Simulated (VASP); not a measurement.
TiRh3:

```xyz
4
Lattice="3.8260 0.0000 0.0000 0.0000 3.8260 0.0000 0.0000 0.0000 3.8260" Properties=species:S:1:pos:R:3 pbc="T T T"
Ti    0.0000    0.0000    0.0000
Rh    1.9130    1.9130    0.0000
Rh    1.9130    0.0000    1.9130
Rh    0.0000    1.9130    1.9130
```

The cell comes from a database or a generator and needn't be the stable form of this composition.

* Program: VASP 6.6.1
* Task: relaxation of cell and atoms
* Functional: PBE
* Dispersion: D3(BJ)
* Potentials or basis: VASP PAW PBE potentials, release 64 (Ti_sv, Rh_pv)
* Cutoff: 600 eV
* k mesh: 12 × 12 × 12
* Occupations: gaussian, width 0.1 eV
* Spin: no spin polarisation

At the start: pressure -3.6 GPa; volume 14.00 Å³/atom.

Task: Where does the relaxation end?

Result: Over 3 steps the energy falls by 2.5 meV/atom and the volume is 13.79 Å³/atom (-1.5 %); space group Pm-3m (No. 221, to 0.05 Å).

The path:
```tsv
step	energy change (eV)	largest force (eV/Å)	pressure (GPa)	volume (Å³)
1	0.0000	0.0000	-3.64	56.00
2	0.0333	0.0000	8.44	53.47
3	-0.0100	0.0000	-0.05	55.17
```

Final structure:
```yaml
crystal:
  lattice:
    - [3.80679, 0.00000, 0.00000]
    - [0.00000, 3.80679, 0.00000]
    - [0.00000, 0.00000, 3.80679]
  atoms:
    - { symbol: Ti, position: [0.00000, 0.00000, 0.00000] }
    - { symbol: Rh, position: [0.50000, 0.50000, 0.00000] }
    - { symbol: Rh, position: [0.50000, 0.00000, 0.50000] }
    - { symbol: Rh, position: [0.00000, 0.50000, 0.50000] }
```

Caveat: pairwise dispersion overbinds metals, which lowers pressure and volume.

Time and hardware: the PBE+D3(BJ) cell relaxation behind this (4 atoms in its input) took 4.2 min of wall time on one MPI rank of Intel Xeon 6975P-C (Granite Rapids). The command was `mpirun -np 1 vasp_std > vasp.out`. The host was shared with other jobs.
